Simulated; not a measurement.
Al2Os:

```
CELL_PARAMETERS angstrom
-1.57766 1.57766 4.15127
1.57766 -1.57766 4.15127
1.57766 1.57766 -4.15127
ATOMIC_POSITIONS crystal
Os 0.00000 0.00000 0.00000
Al 0.66133 0.66133 0.00000
Al 0.33867 0.33867 0.00000
```

The cell comes from a database or a generator and needn't be the stable form of this composition.

| Item | Value |
| --- | --- |
| Program | unnamed code |
| Task | relaxation of cell and atoms |
| Functional | RPBE |
| Potentials or basis | built-in PAW |
| Cutoff | 420 eV (not typed: the program's choice for these potentials) |
| k mesh | 12 × 12 × 12 |
| Occupations | fermi-dirac, width 0.05 eV |
| Spin | no spin polarisation |

At the start: volume 13.78 Å³/atom.

How do energy, volume and symmetry change on relaxing?

It ends after 5 steps and the volume is 14.31 Å³/atom (+3.8 %); space group I4/mmm (No. 139, to 0.05 Å).

Step by step:
```tsv
step	energy change (eV)	largest force (eV/Å)	volume (Å³)
1	0.0000	0.1466	41.33
2	-0.0320	0.0082	43.48
3	-0.0363	0.0023	42.96
4	-0.0363	0.0009	42.92
5	-0.0372	0.0008	42.92
```

Final structure:
```
Os Al
1.0
    -1.59960    1.59960    4.19349
     1.59960   -1.59960    4.19349
     1.59960    1.59960   -4.19349
Os Al
1 2
Direct
  0.00000 0.00000 0.00000
  0.66162 0.66162 0.00000
  0.33838 0.33838 0.00000
```

Caveat: the plane-wave basis is chosen anew once the cell has moved, so the energies of steps on either side of that aren't comparable; the PAW data sets come from PBE, with cores solved anew for the run's functional, which leaves a small shift of forces and pressure.

Timing: the RPBE cell relaxation behind this (3 atoms in its input) took 23 s of wall time on 2 threads of Arm Neoverse N1, with a peak memory of 0.39 GiB. Launch command: `dft run input.yaml --threads 2 --pin off --max-ram 5632MiB --backend cpu --events-out ev --progress --plain --runs-dir out`. The host was shared, and the program was a development build.
